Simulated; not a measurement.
# V2O3 under strain — electric field gradients

The cell is an entry of the Crystallography Open Database (COD), relaxed with PBE at fixed cell and then changed (z compressed by 2 %, ions relaxed).

```yaml
crystal:
  lattice:
    - [4.30481, -2.50135, 0.00000]
    - [4.30481, 2.50135, 0.00000]
    - [-3.01759, 0.00000, 4.55687]
  atoms:
    - { symbol: V, position: [0.16095, 0.65771, 0.97336] }
    - { symbol: V, position: [0.34229, 0.83905, 0.52664] }
    - { symbol: V, position: [0.83905, 0.34229, 0.02664] }
    - { symbol: V, position: [0.65771, 0.16095, 0.47336] }
    - { symbol: O, position: [0.92423, 0.75219, 0.24684] }
    - { symbol: O, position: [0.24781, 0.07577, 0.25316] }
    - { symbol: O, position: [0.07577, 0.24781, 0.75316] }
    - { symbol: O, position: [0.75219, 0.92423, 0.74684] }
    - { symbol: O, position: [0.42647, 0.57353, 0.75000] }
    - { symbol: O, position: [0.57353, 0.42647, 0.25000] }
```

Atoms are numbered from 1 in the order listed; like atoms form one site, named after its first atom.

All values are calculated (DFT, PBE, plane waves and PAW, scalar-relativistic, collinear spin, 420 eV cutoff, Γ-centred 9×9×8 k-points, Fermi–Dirac smearing 0.05 eV), not measured. Start moments as typed (μB): 2 on each V, none on the rest.

Conventions: |V_zz| ≥ |V_yy| ≥ |V_xx|, η = (V_xx − V_yy)/V_zz, C_Q = eQV_zz/h.

V-51: I = 7/2, Q = -52.00 mb; ¹⁷O: I = 5/2, Q = -25.58 mb. Q values from Pyykkö, Mol. Phys. 116, 1328 (2018).

```csv
site,atoms (order as listed),first shell,"V_xx, V_yy, V_zz (10²¹ V/m²)",η,C_Q (MHz)
V,"1, 2, 3, 4",6 O at 1.95–2.08 Å,"0.22, 1.47, -1.69",0.74,2.13
O5,"5, 6, 7, 8",4 V at 1.95–2.08 Å,"1.30, 2.31, -3.61",0.28,2.23
O9,"9, 10",4 V at 1.98–2.05 Å,"2.04, 2.09, -4.13",0.01,2.55
```

The run finds no gap above 0.1 eV (a metal, or nearly one), so the gradients can move by 10 % or more with the k-mesh. Semilocal functionals can leave a metal where correlation in the d or f shell opens a gap in the real compound, and that would change the values at and beside V. Measured V2O3 orders antiferromagnetically, but in this run all moments are parallel, as the start or the cell imposes: fields and spin densities carried over to other atoms belong to this order alone, and gaps, moments and gradients can differ too.

Cost: the run behind this (10 atoms in its input) took 83 s of wall time on 4 threads of Intel Xeon Platinum 8488C (Sapphire Rapids), with a peak memory of 2 GiB. Command: `dft run input.yaml --threads 4 --pin off --max-ram 8192MiB --backend cpu --events-out ev --progress --plain --runs-dir out`. The host was shared with other jobs. The program was a development build.
